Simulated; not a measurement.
The system is SnS.

```
Sn S
1.0
     0.00000    2.90000    2.90000
     2.90000    0.00000    2.90000
     2.90000    2.90000    0.00000
Sn S
1 1
Direct
  0.50000 0.50000 0.50000
  0.00000 0.00000 0.00000
```

Measurements of this composition are mostly on another form, of space group No. 62.

| Quantity | Value |
| --- | --- |
| Program | unnamed code |
| Task | relaxation of cell and atoms |
| Functional | PBEsol |
| Potentials or basis | all-electron LAPW, scalar-relativistic |
| Basis error allowed | 0.001 eV/atom |
| k mesh | 8 × 8 × 8 |
| Occupations | fermi-dirac, width 0.05 eV |
| Spin | no spin polarisation |

At the start: volume 24.39 Å³/atom.

Problem. Where does the relaxation end?

Solution. Over 5 steps the energy falls by 4.4 meV/atom and the volume is 23.64 Å³/atom (-3.1 %); space group Fm-3m (No. 225, to 0.05 Å).

The path:
```tsv
step	energy change (eV)	largest force (eV/Å)	volume (Å³)
1	0.0000	0.0000	48.78
2	-0.0059	0.0000	46.45
3	-0.0087	0.0000	47.31
4	-0.0087	0.0000	47.27
5	-0.0087	0.0000	47.27
```

Final structure:
```xyz
2
Lattice="0.0000 2.8698 2.8698 2.8698 0.0000 2.8698 2.8698 2.8698 0.0000" Properties=species:S:1:pos:R:3 pbc="T T T"
Sn    2.8698    2.8698    2.8698
S     0.0000    0.0000    0.0000
```

The PBEsol cell relaxation behind this (2 atoms in its input) took 27 s of wall time on one thread of Arm Neoverse N1, with a peak memory of 0.28 GiB. The command was `dft run input.yaml --threads 1 --pin off --max-ram 3072MiB --backend cpu --events-out ev --progress --plain --runs-dir out`. The host was shared, and the program was a development build.
